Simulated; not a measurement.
# BN: the effect of functional

BN:

```
CELL_PARAMETERS angstrom
2.51479 0.00000 0.00000
-1.25739 2.17787 0.00000
0.00000 0.00000 6.67965
ATOMIC_POSITIONS crystal
N 0.66667 0.33333 0.25000
N 0.33333 0.66667 0.75000
B 0.66667 0.33333 0.75000
B 0.33333 0.66667 0.25000
```

The cell isn't the ideal one: volume scaled by 1.02.

Alike in all runs:

```yaml
Program: an electronic-structure code
Task: single point
Potentials_or_basis: all-electron LAPW, scalar-relativistic
Basis_error_allowed: 0.002 eV/atom
k_mesh: 12 × 12 × 4
Occupations: fermi-dirac, width 0.05 eV
Spin: no spin polarisation
```

```tsv
functional	cutoff	gap on the mesh (eV)	pressure (GPa)
LDA	476 eV (chosen from the basis error)	?	?
PBEsol	474 eV (chosen from the basis error)	4.16	-2.6
r2SCAN	474 eV (chosen from the basis error)	4.81	-3.7
```

Q: What does the run with functional LDA give?

A: gap on the mesh 4.07 eV; pressure -7.4 GPa.

Caveats: this functional lacks dispersion, which binds the layers, so the pressure and a relaxed spacing across them are unreliable (some runs).

A k mesh can miss the band edges.

Wall times with 4 atoms in the input: PBEsol single point, 8.5 s on 2 threads of Arm Neoverse V1; LDA single point, 9.1 s on 2 threads of Arm Neoverse V2; r2SCAN single point, 10 s on 2 threads of Arm Neoverse V2. Each time covers all that its run computed. The hosts were shared, so the times are rough. The program was a development build.
